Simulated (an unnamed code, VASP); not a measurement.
BaO in VASP and in the unnamed code

Contents of INCAR:

```
PREC = Accurate
ENCUT = 520
EDIFF = 1E-7
ISMEAR = -1
SIGMA = 0.05
LREAL = False
LASPH = True
NELM = 60
ALGO = Normal
ISIF = 2
LWAVE = False
LCHARG = False
GGA = PS
NBANDS = 15
```

File KPOINTS:

```
Automatic mesh
0
Gamma
  8 8 8
```

The input POSCAR:

```
BaO
1.0
    0.0000000000      2.7128332818      2.7128332818
    2.7128332818      0.0000000000      2.7128332818
    2.7128332818      2.7128332818      0.0000000000
Ba O
1 1
Direct
    0.0000000000      0.0000000000      0.0000000000
    0.5000000000      0.5000000000      0.5000000000
```

input.yaml

```yaml
crystal:
  lattice:
    - [0.0, 2.7128332818, 2.7128332818]
    - [2.7128332818, 0.0, 2.7128332818]
    - [2.7128332818, 2.7128332818, 0.0]
  atoms:
    - { symbol: Ba, position: [0.0, 0.0, 0.0] }
    - { symbol: O, position: [0.5, 0.5, 0.5] }
hamiltonian:
  xc: pbesol
  pseudopotentials: { kind: paw }
kpoints:
  mp_grid: { grid: [8, 8, 8] }
scf:
  occupations: { method: fermi_dirac, width: 0.05 }
output:
  forces: true
  stress: true
  eigenvalues: true
  write_density: true
  write_potential: true
  elf: true
  volumetric_format: npy
```

Change from the starting cell: volume scaled by 0.96.

Alike in both runs: task single point; functional PBEsol; k mesh 8 × 8 × 8; occupations fermi-dirac, width 0.05 eV; no spin polarisation.

|  | VASP | unnamed code |
| --- | --- | --- |
| version | VASP 6.6.1 | unnamed code |
| potentials or method | VASP PAW PBE potentials, release 64 (Ba_sv, O) | unnamed-code PAW |
| plane-wave cutoff (eV) | 520 | 420 |
| valence electrons in the cell | 16 | 16 |

VASP gave:

| Item | Value |
| --- | --- |
| gap on the k mesh at the Fermi level (eV) | 1.62 |
| least direct gap on the mesh (eV) | 1.62 |
| pressure (GPa) | 5.2 |

Estimate the unnamed code's values.

gap on the k mesh at the Fermi level (eV): 1.70; least direct gap on the mesh (eV): 1.70; pressure (GPa): 3.0.

The functional is the same, so the differences come from potentials, cutoffs and numerics.

Caveats: spin-orbit coupling is left out, which moves the levels of the heavy elements; the PAW data sets were made with another functional, which shifts forces and pressure a little (VASP); the pressure holds a Pulay correction of +0.3 GPa for the finite cutoff (unnamed code); the PAW data sets come from PBE, with cores solved anew for the run's functional, which leaves a small shift of forces and pressure (unnamed code). A k mesh can miss the band edges.

Cost of the runs:

|  | VASP | unnamed code |
| --- | --- | --- |
| wall time | not given | 1.2 s |
| run on | 1 core | 2 threads |
| processor | AMD EPYC 7R43 (Zen 3) | AMD EPYC 7R43 (Zen 3) |
| launch command | `mpirun -np 1 vasp_std > vasp.out` | `dft run input.yaml --threads 2 --pin off --max-ram 5632MiB --backend cpu --events-out ev --progress --plain --runs-dir out` |

Each run was timed once on a shared host, so it is rough. A run may also have computed things that aren't shown. The unnamed code was a development build. These times show the scale of the cost.
